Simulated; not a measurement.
The system is Ca3PbO.

```
Pb Ca O
1.0
     4.84700    0.00000    0.00000
     0.00000    4.84700    0.00000
     0.00000    0.00000    4.84700
Pb Ca O
1 3 1
Direct
  0.00000 0.00000 0.00000
  0.50000 0.50000 0.00000
  0.50000 0.00000 0.50000
  0.00000 0.50000 0.50000
  0.50000 0.50000 0.50000
```

```yaml
Program: an electronic-structure code
Task: single point
Functional: PBE
Potentials_or_basis: built-in PAW
Cutoff: "420 eV (not typed: the program's choice for these potentials)"
k_mesh: 6 × 6 × 6
Occupations: fermi-dirac, width 0.05 eV
Spin: no spin polarisation
```

On this cell: pressure 0.9 GPa; largest force zero by symmetry; band gap on the k mesh none (metal or under the smearing width).

The same run follows on a disturbed copy (atoms moved at random, drawn with an rms of 0.05 Å):

```xyz
5
Lattice="4.8470 0.0000 0.0000 0.0000 4.8470 0.0000 0.0000 0.0000 4.8470" Properties=species:S:1:pos:R:3 pbc="T T T"
Pb    0.0114   -0.0401   -0.0262
Ca    2.4659    2.4160   -0.0229
Ca    2.3962   -0.0119    2.3918
Ca    0.0131    2.4416    2.4576
O     2.3780    2.4075    2.4192
```

Q: What changes?

A: The energy (extrapolated to zero smearing) moves by +4.0 meV/atom; pressure 0.9 GPa; largest force 0.255 eV/Å; band gap on the k mesh none (metal or under the smearing width).

Forces on the atoms (eV/Å):
```
Pb  -0.057  0.114  0.070
Ca  -0.159 -0.061  0.124
Ca   0.069  0.063  0.022
Ca  -0.078 -0.146 -0.194
O    0.225  0.030 -0.023
```

Cost: of two timed runs behind this (PBE single point; inputs of 5 atoms), the shorter took 2.5 s of wall time and the longer 20 s, on 2 threads of Arm Neoverse V1. Launch command: `dft run input.yaml --threads 2 --pin off --max-ram 5120MiB --backend cpu --events-out ev --progress --plain --runs-dir out`. The hosts were shared with other jobs. The program was a development build.
